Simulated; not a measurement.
# ZrNi: convergence with xc grid

Input of the first run (xc grid 1); the others differ in this setting and in those tied to it:

input.yaml

```yaml
crystal:
  lattice:
    - [1.634, -4.9685, 0.0]
    - [1.634, 4.9685, 0.0]
    - [0.0, 0.0, 4.101]
  atoms:
    - { symbol: Zr, position: [0.3609, 0.6391, 0.75] }
    - { symbol: Zr, position: [0.6391, 0.3609, 0.25] }
    - { symbol: Ni, position: [0.0817, 0.9183, 0.75], spin: 1.0 }
    - { symbol: Ni, position: [0.9183, 0.0817, 0.25], spin: 1.0 }
hamiltonian:
  xc: pbesol
  pseudopotentials: { kind: paw }
magnetization:
  spin_polarized: true
kpoints:
  mp_grid: { grid: [7, 7, 6] }
scf:
  occupations: { method: fermi_dirac, width: 0.05 }
output:
  forces: true
  stress: true
  eigenvalues: true
basis:
  xc_grid: 1
```

Potentials or basis: built-in PAW.

Run with:

```console
$ dft run input.yaml --threads 2 --pin off --max-ram 5632MiB --backend cpu --events-out ev --progress --plain --runs-dir out
```

Hardware: 2 threads of Arm Neoverse V2 (shared host).

```tsv
xc grid	energy less the tightest run, at zero smearing (meV/atom)	SCF cycles	CPU time (s)	peak memory (GiB)
1	0.00	12	22	0.55
2	0.00	12	23	0.56
3	0.00	12	23	0.59
4	0.00	12	23	0.64
5	0.00	12	23	0.74
```

Against the tightest run, the energy stays within 1 meV/atom from 1 on. The tightest run that finished is the yardstick and may itself not be fully converged.

Caveat, for the tightest run too: the starting moments weren't kept.
